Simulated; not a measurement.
**Structures of BaGa2H2: which is lowest?**

Plane-wave DFT with scalar-relativistic PAW potentials, cutoff 420 eV, Γ-centred meshes chosen by cell and gap, Gaussian smearing with energies taken to zero width. Every cell was relaxed (cell and atoms) in a run of its own, within the symmetry of its start. Functional: PBE.

Relaxed structures (starts from databases or built by putting these elements on another compound's sites):
A. I4/mmm, 5 atoms in the computed cell, a = 3.756 Å, c = 12.596 Å; sites (symmetry × multiplicity) Ba 4/mmm × 2, Ga -4m2 × 4, H 4mm × 4; start: built
B. P-3m1, 5 atoms in the computed cell, a = 4.553 Å, c = 4.940 Å; sites (symmetry × multiplicity) Ba -3m. × 1, Ga 3m. × 2, H 3m. × 2; start: database

Rank them by energy. Could pressure change the order?

| structure | group | E − E(lowest) (meV/atom) | V (Å³/atom) | gap on mesh (eV) |
| --- | --- | --- | --- | --- |
| B | P-3m1 | 0.0 | 17.74 | 0.00 |
| A | I4/mmm | 451 | 17.77 | 0.00 |

B is lowest, 451 meV/atom under A. The two lowest differ in volume by under 3 %, too little for a first-order estimate of what pressure does to that pair (other pairs aren't weighed here); with rigid cells even 3 % in favour of the higher one would need about 136 GPa. Other structures may lie lower than all of these, and vibrations aren't counted.

Spin-orbit coupling is left out, which matters for the bands of heavy elements.

Run times: of two timed runs behind this (PBE cell relaxation; inputs of 5 atoms), the shorter took 58 s of wall time and the longer 5.4 min, on one thread of Arm Neoverse V1 or Intel Xeon at 2.7 GHz. Launch command: `dft run input.yaml --threads 1 --pin off --max-ram 2560MiB --backend cpu --events-out ev --progress --plain --runs-dir out`. The hosts were shared, so the times are rough. The program was a development build.
